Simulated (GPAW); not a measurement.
Crystal: NbCo2.

```xyz
6
Lattice="0.0000 3.3870 3.3870 3.3870 0.0000 3.3870 3.3870 3.3870 0.0000" Properties=species:S:1:pos:R:3 pbc="T T T"
Nb    5.0805    5.0805    5.0805
Nb    3.3870    3.3870    3.3870
Co    2.5402    0.8468    2.5402
Co    2.5402    2.5402    0.8468
Co    0.8468    2.5402    2.5402
Co    0.8468    0.8468    0.8468
```

```yaml
Program: GPAW 26.7.0
Task: relaxation of cell and atoms
Functional: PBEsol
Dispersion: D3
Potentials_or_basis: PAW data sets generated in the run's folder for this functional
Cutoff: 600 eV
Basis: pw
k_mesh: 5 × 5 × 5
Occupations: fermi-dirac, width 0.05 eV
Spin: collinear spin, ferromagnetic start
Starting_moments: "[0.0, 0.0, 2.0, 2.0, 2.0, 2.0] μB"
```

At the start: pressure -19.1 GPa; volume 12.95 Å³/atom.

Where does the relaxation end?

Over 5 steps the energy falls by 64.1 meV/atom and the volume is 11.87 Å³/atom (-8.4 %); space group Fd-3m (No. 227, to 0.05 Å); moment 1.02 μB per cell.

The path:
```
step  energy change (eV)  largest force (eV/Å)  pressure (GPa)  volume (Å³)
   1              0.0000                0.0000          -19.14        77.71
   2             -0.0922                0.0000          -17.16        76.86
   3             -0.3741                0.0000            2.81        70.50
   4             -0.3850                0.0001           -0.30        71.30
   5             -0.3848                0.0000            0.00        71.22
```

Final structure:
```
CELL_PARAMETERS angstrom
0.00000 3.28997 3.28997
3.28997 0.00000 3.28997
3.28997 3.28997 0.00000
ATOMIC_POSITIONS crystal
Nb 0.75000 0.75000 0.75000
Nb 0.50000 0.50000 0.50000
Co 0.12500 0.62500 0.12500
Co 0.12500 0.12500 0.62500
Co 0.62500 0.12500 0.12500
Co 0.12500 0.12500 0.12500
```

Caveat: each step starts from the last one's moments, so a moment once lost doesn't come back; the real-space grid changes only in steps as the cell moves; pairwise dispersion overbinds metals, which lowers pressure and volume.

Run time: the PBEsol+D3 cell relaxation behind this (6 atoms in its input) took 11 min on one thread of Arm Neoverse V1. The host was shared with other jobs, which can slow a run.
